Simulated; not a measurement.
# CdAg: response to a displaced atom

Aim: deform CdAg (atom 2 (Ag) moved by (0.200, 0.000, 0.000) Å) and compute stress, forces and field gradients with LAPW, PAW and all-electron datasets made for the crystal.

Program: an electronic-structure code. Level of theory: DFT r²SCAN, scalar-relativistic. These are calculated values, not measurements.

## (1) The structure to begin with

It takes space group Pm-3m (No. 221, cubic). Conventional cell: a = 3.353 Å, b = 3.353 Å, c = 3.353 Å, α = 90.00°, β = 90.00°, γ = 90.00°. Around Cd (site symmetry m-3m) lie 8 Ag at 2.90 Å. Ag (site symmetry m-3m) has 8 Cd at 2.90 Å as nearest neighbours.

As a file:

```
Cd Ag
1.0
     3.35272    0.00000    0.00000
     0.00000    3.35272    0.00000
     0.00000    0.00000    3.35272
Cd Ag
1 1
Cartesian
  1.6764 1.6764 1.6764
  0.0000 0.0000 0.0000
```

Atoms are numbered in the order of the input: Cd1, Ag2.

## (2) After the deformation

Space group Pm-3m before, P4mm after.

## (3) LAPW, all electrons

Input file input.yaml:

```yaml
crystal:
  lattice:
    - [3.3527165, 0.0, 0.0]
    - [0.0, 3.3527165, 0.0]
    - [0.0, 0.0, 3.3527165]
  atoms:
    - { symbol: Cd, position: [0.5, 0.5, 0.5] }
    - { symbol: Ag, position: [0.0596531201, 0.0, 0.0] }
kpoints:
  mp_grid: { grid: [11, 11, 11] }
scf:
  occupations: { method: fermi_dirac, width: 0.05 }
hamiltonian:
  xc: r2scan
  pseudopotentials: { kind: all_electron, lapw: { basis_error: 0.001 } }
output:
  forces: true
  stress: true
  eigenvalues: true
```

Started as:

```
$ dft run input.yaml --threads 1 --pin off --max-ram 2048MiB --backend cpu --events-out ev --progress --plain --runs-dir out
```

## (4) PAW on the default files

input.yaml: that of step 3 with these lines changed.

```diff
@@ -14,3 +14,3 @@
   xc: r2scan
-  pseudopotentials: { kind: all_electron, lapw: { basis_error: 0.001 } }
+  pseudopotentials: { kind: paw }
 output:
@@ -19 +19,2 @@
   eigenvalues: true
+  efg: { contact_densities: true }
```

## (5) Datasets made for this crystal

input.yaml: that of step 4 with these lines changed.

```diff
@@ -14,3 +14,3 @@
   xc: r2scan
-  pseudopotentials: { kind: paw }
+  pseudopotentials: { kind: all_electron, datasets: crystal }
 output:
```

(Steps that only read results are left out.)

**Question.** What will these runs give? Wanted: pressure; largest shear or deviatoric stress; force on Ag2 along the move.

As calculated:

```
                                 quantity                                           value
                                 pressure  LAPW 0.69, PAW 0.67, crystal datasets 0.71 GPa
largest shear or deviatoric stress (LAPW)                                        0.75 GPa
              force on Ag2 along the move                                     -0.649 eV/Å
```

In words: The force on Ag2 points against the move, a stiffness of 3.24 eV/Å² with all periodic images moving together. No run of the undeformed cell stands beside it, so the pressure holds what the given cell had before the change. PAW: stress within 0.03 GPa of LAPW, forces within 2 meV/Å. Crystal datasets: stress within 0.03 GPa of LAPW, forces within 1 meV/Å.

Timing: 3 timed runs behind this (inputs of 2 atoms) needed 12 to 35 s of wall time each, on one thread (processor not recorded). The program was a development build.
